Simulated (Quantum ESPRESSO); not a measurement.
## Pb: equation of state with vdW-DF

Pb:

```
CELL_PARAMETERS angstrom
0.00000 2.47502 2.47502
2.47502 0.00000 2.47502
2.47502 2.47502 0.00000
ATOMIC_POSITIONS crystal
Pb 0.00000 0.00000 0.00000
```

```yaml
Program: Quantum ESPRESSO 7.5
Task: equation of state
Functional: vdW-DF
Potentials_or_basis: PseudoDojo 0.4.1 SR PBE standard
Cutoff: 762 eV
Density_cutoff: 3048 eV
k_mesh: 9 × 9 × 9
Occupations: fermi-dirac, width 0.05 eV
Spin: no spin polarisation
```

The equilibrium volume is 34.06 Å³/atom (rough: see the caveat) and the bulk modulus is 32 GPa (rough).

Energy against volume, from the lowest point:
```tsv
volume (Å³/atom)	energy (meV/atom)
28.503	118.95
29.110	87.42
29.716	61.30
30.323	40.00
30.929	22.96
31.535	9.74
32.142	0.00
```

All runs of the series together: 7.8 min on 1 thread of Arm Neoverse V1, on a shared host.

Caveat: the potentials were made for another functional, which shifts forces and pressure; the minimum lies near or beyond the end of the volumes run. The run has no spin-orbit coupling, so splittings on Pb are missing.
